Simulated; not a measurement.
CaS (Oldhamite) under changes of volume

One of the cells (22.979 Å³/atom); the others are scaled copies at fixed shape and fractional positions:

```
Ca S
1.0
     0.00000    2.84300    2.84300
     2.84300    0.00000    2.84300
     2.84300    2.84300    0.00000
Ca S
1 1
Direct
  0.00000 0.00000 0.00000
  0.50000 0.50000 0.50000
```

```yaml
Program: an electronic-structure code
Functional: PBE
Potentials_or_basis: all-electron LAPW, scalar-relativistic
Cutoff: 181 eV (chosen from the basis error)
Basis_error_allowed: 0.0005 eV/atom
k_mesh: 8 × 8 × 8
Occupations: fermi-dirac, width 0.05 eV
Spin: no spin polarisation
```

```csv
volume (Å³/atom),energy over the lowest point (meV/atom),pressure (GPa),gap on the mesh (eV)
21.600,?,?,?
22.060,12.50,3.5,2.25
22.519,4.63,2.1,2.30
22.979,0.59,0.8,2.35
23.439,0.00,-0.4,2.40
23.898,2.54,-1.4,2.44
24.358,7.90,-2.3,2.47
```

Task: What does the run at 21.600 Å³/atom give?

Result: Energy over the lowest point 24.61 meV/atom; pressure 5.0 GPa; gap on the mesh 2.20 eV.

Worked out: A Birch-Murnaghan fit of order 3 (a polynomial in V^(-2/3)) to the other rows has its minimum at 23.29 Å³/atom with B0 = V·E''(V) = 57 GPa and B' = 4.2. It gives 24.64 meV/atom at 21.600 Å³/atom, against the run's 24.61, and -dE/dV = 5.0 GPa, against 5.0. A parabola through the other rows of the gap, of slope 3 eV per unit of ln V there, extrapolates to 2.19 eV, against the run's 2.20.

Energies are extrapolated to zero smearing.

A mesh can miss the band edges.

Cost: 7 timed runs behind this (PBE single point; inputs of 2 atoms) took 3.6 to 3.9 s of wall time each (median 3.9 s), on one thread of Arm Neoverse V1. Launch command: `dft run input.yaml --threads 1 --pin off --max-ram 3072MiB --backend cpu --events-out ev --progress --plain --runs-dir out`. The hosts were shared with other jobs. The program was a development build.
